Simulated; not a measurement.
**Li4Ca2MgSi2N6, one structure, two calculations**

Cell: a Materials Project structure (computed, not necessarily an observed phase).

Space group C2/m (No. 12); a = 5.9285, b = 9.8262, c = 5.6435 Å, β = 94.94°.

| site | Wyckoff | site symmetry | x | y | z |
| --- | --- | --- | --- | --- | --- |
| Li | 8j | 1 | 0.6611 | 0.3290 | 0.6247 |
| Ca | 4g | 2 | 0.5000 | 0.8220 | 0.0000 |
| Mg | 2a | 2/m | 0.0000 | 0.0000 | 0.0000 |
| Si | 4i | m | 0.3217 | 0.0000 | 0.3670 |
| N10 | 4i | m | 0.6221 | 0.0000 | 0.3131 |
| N12 | 8j | 1 | 0.1780 | 0.8554 | 0.2521 |

One atom of each set is listed; the run and its k-mesh use a cell of 15 atoms with edges of 5.74, 5.74, 5.64 Å.

First run. Level of theory: DFT, PBE, plane waves and PAW, scalar-relativistic, 420 eV cutoff, Γ-centred 6×6×5 k-points, Fermi–Dirac smearing 0.02 eV.

```csv
site,V_zz (10²¹ V/m²),η
Li,0.12,0.48
Ca,-1.43,0.32
Mg,4.28,0.18
Si,2.67,0.41
N10,-2.60,0.74
N12,-1.04,0.62
```

Second run. The same atoms and settings, except that the functional is r2SCAN and the cutoff is 500 eV.

Q: What does the second run give?

A: 

```
site   V_zz     η  change of V_zz
  Li   0.13  0.50           +0.01
  Ca  -1.50  0.38           -0.07
  Mg   4.39  0.18           +0.11
  Si   2.70  0.41           +0.03
 N10  -2.70  0.71           -0.10
 N12  -1.08  0.63           -0.04
```

The largest change of V_zz is on Mg, from 4.28 to 4.39. In per cent, |V_zz| changes by +5 on Ca, +3 on Mg, +1 on Si, +4 on N (all sites that start above 0.5).

With these PAW files V_zz is typically within 2 to 3 % of all-electron values, but misses above 10 % occur on Li.
For the second run: The largest force is 0.3 eV/Å, so the atoms aren't at the calculated equilibrium and relaxing them would move these values.

Of two timed runs behind this (inputs of 15 atoms), the shorter took 40 s of wall time and the longer 75 s, on one thread of Arm Neoverse V2. Launch command: `dft run input.yaml --threads 1 --pin off --max-ram 2560MiB --backend cpu --events-out ev --progress --plain --runs-dir out`. The hosts were shared, and the program was a development build.
